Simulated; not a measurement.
# LaSe under changes of volume

One of the cells (25.606 Å³/atom); the others are scaled copies at fixed shape and fractional positions:

```
CELL_PARAMETERS angstrom
3.71358 0.00000 0.00000
0.00000 3.71358 0.00000
0.00000 0.00000 3.71358
ATOMIC_POSITIONS crystal
La 0.00000 0.00000 0.00000
Se 0.50000 0.50000 0.50000
```

The cell comes from a database or a generator and needn't be the stable form of this composition.

```yaml
Program: an electronic-structure code
Functional: PBE
Potentials_or_basis: built-in PAW
Cutoff: "420 eV (not typed: the program's choice for these potentials)"
k_mesh: 7 × 7 × 7
Occupations: fermi-dirac, width 0.05 eV
Spin: no spin polarisation
```

```csv
volume (Å³/atom),energy over the lowest point (meV/atom),pressure (GPa)
24.070,20.58,4.7
24.582,8.54,3.0
25.094,1.86,1.4
25.606,0.00,-0.1
26.118,2.46,-1.3
26.631,?,?
27.143,18.61,-3.5
```

Q: What does the run at 26.631 Å³/atom give?

A: Energy over the lowest point 8.79 meV/atom; pressure -2.5 GPa.

Worked out: A Birch-Murnaghan fit of order 3 (a polynomial in V^(-2/3)) to the other rows has its minimum at 25.56 Å³/atom with B0 = V·E''(V) = 68 GPa and B' = 4.4. It gives 8.80 meV/atom at 26.631 Å³/atom, against the run's 8.79, and -dE/dV = -2.5 GPa, against -2.5.

Energies are extrapolated to zero smearing.

Timing: 7 timed runs behind this (PBE single point; inputs of 2 atoms) needed 0.99 to 1.3 s of wall time each (median 1 s), on 2 threads of Arm Neoverse V1. Launch command: `dft run input.yaml --threads 2 --pin off --max-ram 5120MiB --backend cpu --events-out ev --progress --plain --runs-dir out`. The hosts were shared, so the times are rough. The program was a development build.
